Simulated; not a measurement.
CuNi:

```
CELL_PARAMETERS angstrom
1.23899 0.71533 4.07152
-1.23899 0.71533 4.07152
0.00000 -1.43066 4.07152
ATOMIC_POSITIONS crystal
Cu 0.00000 0.00000 0.00000
Ni 0.50000 0.50000 0.50000
```

The cell comes from a database or a generator and needn't be the stable form of this composition.

| Quantity | Value |
| --- | --- |
| Program | unnamed code |
| Task | relaxation of cell and atoms |
| Functional | PBE |
| Potentials or basis | all-electron LAPW, scalar-relativistic |
| Basis error allowed | 0.001 eV/atom |
| k mesh | 9 × 9 × 9 |
| Occupations | fermi-dirac, width 0.05 eV |
| Spin | collinear spin, ferromagnetic start |
| Starting moments | [0.6, 1.0] μB |

At the start: volume 10.83 Å³/atom.

Task: Where does the relaxation end?

Result: Over 5 steps the energy falls by 11.7 meV/atom and the volume is 11.30 Å³/atom (+4.4 %); space group R-3m (No. 166, to 0.05 Å); moment 0.00 μB per cell.

The path:
| step | energy change (eV) | largest force (eV/Å) | volume (Å³) |
| --- | --- | --- | --- |
| 1 | 0.0000 | 0.0000 | 21.65 |
| 2 | -0.0170 | 0.0000 | 22.09 |
| 3 | -0.0234 | 0.0000 | 22.56 |
| 4 | -0.0235 | 0.0000 | 22.60 |
| 5 | -0.0235 | 0.0000 | 22.60 |

Final structure:
```
Cu Ni
1.0
     1.25523    0.72471    4.14020
    -1.25523    0.72471    4.14020
     0.00000   -1.44942    4.14020
Cu Ni
1 1
Direct
  0.00000 0.00000 0.00000
  0.50000 0.50000 0.50000
```

Caveat: the k mesh is thin for a metal, which can move the energy by tens of meV per atom; the starting moments weren't kept.

Timing: the PBE cell relaxation behind this (2 atoms in its input) needed 2.1 min on 2 threads of Arm Neoverse V1, with a peak memory of 0.65 GiB. Launch command: `dft run input.yaml --threads 2 --pin off --max-ram 6144MiB --backend cpu --events-out ev --progress --plain --runs-dir out`. The host was shared, so the time is rough. The program was a development build.
